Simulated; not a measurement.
## InSb: moving In off its site

InSb, P4/mmm, a = 3.077 Å, c = 6.215 Å (as given, not relaxed at this level: 0.5 GPa). This isn't the usual stable structure of the compound. The program: PBE, PAW, 420 eV, Γ-centred 16×16×8 mesh on 2 atoms, Gaussian smearing 0.15 eV; no spin polarisation.

```xyz
2
Lattice="3.0767 0.0000 0.0000 0.0000 3.0767 0.0000 0.0000 0.0000 6.2155" Properties=species:S:1:pos:R:3 pbc="T T T"
In    0.0000    0.0000    0.0000
Sb    0.0000    0.0000    3.1077
```

Atom 1 (In) moves by x along the unit vector (0.707, 0.707, 0.000), with its periodic images; all else is held. y is the free energy of the cell over the start, F the force along the path summed over the moved atoms. Symmetry makes y even in x.

```
 x (Å) y (meV) F (eV/Å)
-0.200        ?         ?
-0.100     0.25      0.00
 0.000     0.00      0.00
 0.050     0.06      0.00
 0.075     0.14      0.00
 0.125     0.39     -0.01
 0.150     0.57     -0.01
 0.175     0.77     -0.01
```

Fit y = c2 x² + c4 x⁴ to the energies of the other rows, give the force constant, and predict energy and force of the missing row.

Least squares on the rows shown. y = 24.96 x² + 7.795 x⁴. The force constant is 2 c2 = 0.0499 eV/Å² (for all images moving together, not for a lone atom). The force −dy/dx at the missing row is 0.01 eV/Å (computed 0.01). At x = -0.200 the fit asked for gives 1.01 meV. The run gave 1.01 meV, the same to the digits shown.

Cost: 8 runs of about 11 core-minutes in all, on AMD EPYC (Zen 3) (shared hosts).